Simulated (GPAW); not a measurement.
Ta3Ru:

```
Ta Ru
1.0
     0.00000    3.21829    3.21829
     3.21829    0.00000    3.21829
     3.21829    3.21829    0.00000
Ta Ru
3 1
Direct
  0.50000 0.50000 0.50000
  0.75000 0.75000 0.75000
  0.25000 0.25000 0.25000
  0.00000 0.00000 0.00000
```

The cell comes from a database or a generator and needn't be the stable form of this composition.

```yaml
Program: GPAW 26.7.0
Task: relaxation of cell and atoms
Functional: PBEsol
Potentials_or_basis: PAW data sets generated in the run's folder for this functional
Cutoff: 600 eV
Basis: pw
k_mesh: 7 × 7 × 7
Occupations: fermi-dirac, width 0.05 eV
Spin: no spin polarisation
```

At the start: pressure -4.8 GPa; volume 16.67 Å³/atom.

Question: Where does the relaxation end?

Answer: Over 3 steps the energy falls by 5.0 meV/atom and the volume is 16.32 Å³/atom (-2.1 %); space group Fm-3m (No. 225, to 0.05 Å).

The path:
| step | energy change (eV) | largest force (eV/Å) | pressure (GPa) | volume (Å³) |
| --- | --- | --- | --- | --- |
| 1 | 0.0000 | 0.0000 | -4.75 | 66.67 |
| 2 | -0.0091 | 0.0000 | -3.56 | 66.31 |
| 3 | -0.0200 | 0.0000 | 0.09 | 65.29 |

Final structure:
```cif
data_structure
_symmetry_space_group_name_H-M 'P 1'
_symmetry_Int_Tables_number 1
_cell_length_a 4.5199
_cell_length_b 4.5199
_cell_length_c 4.5199
_cell_angle_alpha 60.000
_cell_angle_beta 60.000
_cell_angle_gamma 60.000
_cell_volume 65.29
loop_
_atom_site_label
_atom_site_type_symbol
_atom_site_fract_x
_atom_site_fract_y
_atom_site_fract_z
_atom_site_occupancy
Ta1 Ta 0.50000 0.50000 0.50000 1
Ta2 Ta 0.75000 0.75000 0.75000 1
Ta3 Ta 0.25000 0.25000 0.25000 1
Ru1 Ru 0.00000 0.00000 0.00000 1
```

Caveat: the real-space grid changes only in steps as the cell moves.

Run time: the PBEsol cell relaxation behind this (4 atoms in its input) needed 2.3 min of wall time on one thread of Arm Neoverse V2. The host was shared with other jobs, which can slow a run.
